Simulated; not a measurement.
## GaAs with Zr replacing Ga, one structure, two calculations

Cell: a supercell of GaAs (zinc blende type, F-43m) built from an entry of the Crystallography Open Database (COD), with the ions relaxed around the defect (PBE).

```cif
data_structure
_symmetry_space_group_name_H-M 'P 1'
_symmetry_Int_Tables_number 1
_cell_length_a 11.9933
_cell_length_b 11.9933
_cell_length_c 11.9933
_cell_angle_alpha 60.000
_cell_angle_beta 60.000
_cell_angle_gamma 60.000
_cell_volume 1219.84
loop_
_atom_site_label
_atom_site_type_symbol
_atom_site_fract_x
_atom_site_fract_y
_atom_site_fract_z
_atom_site_occupancy
Zr1 Zr 0.00000 0.00000 0.00000 1
Ga2 Ga 0.99849 0.99849 0.33860 1
Ga3 Ga 0.99849 0.99849 0.66442 1
Ga4 Ga 0.99849 0.33860 0.99849 1
Ga5 Ga 0.99851 0.33383 0.33383 1
Ga6 Ga 0.99849 0.33860 0.66442 1
Ga7 Ga 0.99849 0.66442 0.99849 1
Ga8 Ga 0.99849 0.66442 0.33860 1
Ga9 Ga 0.99949 0.66684 0.66684 1
Ga10 Ga 0.33860 0.99849 0.99849 1
Ga11 Ga 0.33383 0.99851 0.33383 1
Ga12 Ga 0.33860 0.99849 0.66442 1
Ga13 Ga 0.33383 0.33383 0.99851 1
Ga14 Ga 0.33383 0.33383 0.33383 1
Ga15 Ga 0.33374 0.33374 0.66626 1
Ga16 Ga 0.33860 0.66442 0.99849 1
Ga17 Ga 0.33374 0.66626 0.33374 1
Ga18 Ga 0.33374 0.66626 0.66626 1
Ga19 Ga 0.66442 0.99849 0.99849 1
Ga20 Ga 0.66442 0.99849 0.33860 1
Ga21 Ga 0.66684 0.99949 0.66684 1
Ga22 Ga 0.66442 0.33860 0.99849 1
Ga23 Ga 0.66626 0.33374 0.33374 1
Ga24 Ga 0.66626 0.33374 0.66626 1
Ga25 Ga 0.66684 0.66684 0.99949 1
Ga26 Ga 0.66626 0.66626 0.33374 1
Ga27 Ga 0.66684 0.66684 0.66684 1
As28 As 0.08763 0.08763 0.08763 1
As29 As 0.08402 0.08402 0.41598 1
As30 As 0.08763 0.08763 0.73712 1
As31 As 0.08402 0.41598 0.08402 1
As32 As 0.08402 0.41598 0.41598 1
As33 As 0.08403 0.41713 0.74942 1
As34 As 0.08763 0.73712 0.08763 1
As35 As 0.08403 0.74942 0.41713 1
As36 As 0.08403 0.74942 0.74942 1
As37 As 0.41598 0.08402 0.08402 1
As38 As 0.41598 0.08402 0.41598 1
As39 As 0.41713 0.08403 0.74942 1
As40 As 0.41598 0.41598 0.08402 1
As41 As 0.41683 0.41683 0.41683 1
As42 As 0.41683 0.41683 0.74951 1
As43 As 0.41713 0.74942 0.08403 1
As44 As 0.41683 0.74951 0.41683 1
As45 As 0.41713 0.74942 0.74942 1
As46 As 0.73712 0.08763 0.08763 1
As47 As 0.74942 0.08403 0.41713 1
As48 As 0.74942 0.08403 0.74942 1
As49 As 0.74942 0.41713 0.08403 1
As50 As 0.74951 0.41683 0.41683 1
As51 As 0.74942 0.41713 0.74942 1
As52 As 0.74942 0.74942 0.08403 1
As53 As 0.74942 0.74942 0.41713 1
As54 As 0.75000 0.75000 0.75000 1
```

Atoms are numbered from 1 in the order listed; like atoms form one site, named after its first atom.

First run. Method: Kohn–Sham DFT, PBE, plane waves and PAW, scalar-relativistic, 420 eV cutoff, Γ-centred 2×2×2 k-points, Fermi–Dirac smearing 0.01 eV, cell charge +1.

```json
{"site": "Zr", "atom": "1", "V_zz (10²¹ V/m²)": "0.00", "η": "–"}
{"site": "Ga2", "atom": "2", "V_zz (10²¹ V/m²)": "2.56", "η": "0.16"}
{"site": "Ga5", "atom": "5", "V_zz (10²¹ V/m²)": "-0.57", "η": "0.00"}
{"site": "Ga9", "atom": "9", "V_zz (10²¹ V/m²)": "-0.24", "η": "0.00"}
{"site": "Ga15", "atom": "15", "V_zz (10²¹ V/m²)": "-0.25", "η": "0.75"}
{"site": "As28", "atom": "28", "V_zz (10²¹ V/m²)": "-12.59", "η": "0.00"}
{"site": "As29", "atom": "29", "V_zz (10²¹ V/m²)": "0.90", "η": "0.70"}
{"site": "As33", "atom": "33", "V_zz (10²¹ V/m²)": "0.76", "η": "0.71"}
{"site": "As41", "atom": "41", "V_zz (10²¹ V/m²)": "0.21", "η": "0.00"}
```

Second run. The same atoms and settings, except that the functional is r2SCAN and the cutoff is 500 eV.

(1) What does the second run give?

Answers

(1) 

```
site  atom    V_zz     η  change of V_zz
  Zr     1    0.00     –            0.00
 Ga2     2    2.64  0.18           +0.08
 Ga5     5   -0.58  0.00           -0.01
 Ga9     9   -0.24  0.00            0.00
Ga15    15   -0.27  0.77           -0.02
As28    28  -12.38  0.00           +0.21
As29    29    0.76  0.89           -0.14
As33    33    0.80  0.67           +0.04
As41    41    0.19  0.00           -0.02
```

The largest change of V_zz is on As28, from -12.59 to -12.38. In per cent, |V_zz| changes by +1 to +3 on Ga, -16 to +6 on As (all sites that start above 0.5). Where |V_zz| stays above 0.1, η moves most on As29, from 0.70 to 0.89. Other sites without a gradient aren't listed.

The defect repeats with the cell of 54 atoms, so it feels its images: sites between two images don't show the values beside a lone defect, and zeros or small values of η there can come from the images' arrangement. The relaxation keeps the site symmetry -43m of the start, so the impurity can't leave its site; a start off the site could end lower. A uniform background compensates the cell's charge. Without spin–orbit coupling (the program notes it for Zr) the gradients can shift by some per cent, and by up to a factor of two, as the program warns.
For the first run: With a gap of 0.7 eV on this mesh, small gradients can still move by 0.1 × 10²¹ V/m² or more as the k-mesh gets denser.

Cost: of two timed runs behind this (inputs of 54 atoms), the shorter needed 2.3 min of wall time and the longer 3 min, on 4 threads of Arm Neoverse V2. Launch command: `dft run input.yaml --threads 4 --pin off --max-ram 8192MiB --backend cpu --events-out ev --progress --plain --runs-dir out`. The hosts were shared with other jobs. The program was a development build.
